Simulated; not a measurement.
**CdS: the effect of functional**

Crystal: CdS.

```
Cd S
1.0
     4.31724    0.00000    0.00000
    -2.15862    3.73884    0.00000
     0.00000    0.00000    5.88055
Cd S
1 1
Direct
  0.00000 0.00000 0.44269
  0.66667 0.33333 0.43431
```

Measurements of this composition are mostly on another form, of space group No. 186.

The cell isn't the ideal one: volume scaled by 1.04.

Alike in all runs:

```yaml
Program: an electronic-structure code
Task: single point
Potentials_or_basis: all-electron LAPW, scalar-relativistic
Basis_error_allowed: 0.001 eV/atom
k_mesh: 7 × 7 × 5
Occupations: fermi-dirac, width 0.05 eV
Spin: no spin polarisation
```

| functional | cutoff | gap on the mesh (eV) | pressure (GPa) |
| --- | --- | --- | --- |
| LDA | 255 eV (chosen from the basis error) | ? | ? |
| PBEsol | 254 eV (chosen from the basis error) | 1.32 | -2.4 |
| r2SCAN | 254 eV (chosen from the basis error) | 1.84 | -1.8 |

What does the run with functional LDA give?

gap on the mesh 1.13 eV; pressure -3.3 GPa.

Caveats: an odd mesh through Γ misses points on the zone boundary, where band edges often lie.

Wall time of the runs with 2 atoms in the input: PBEsol single point, 40 s; LDA single point, 40 s; r2SCAN single point, 51 s. They ran on one thread of Arm Neoverse N1. This isn't a like-for-like benchmark. The hosts were shared with other jobs. The program was a development build.
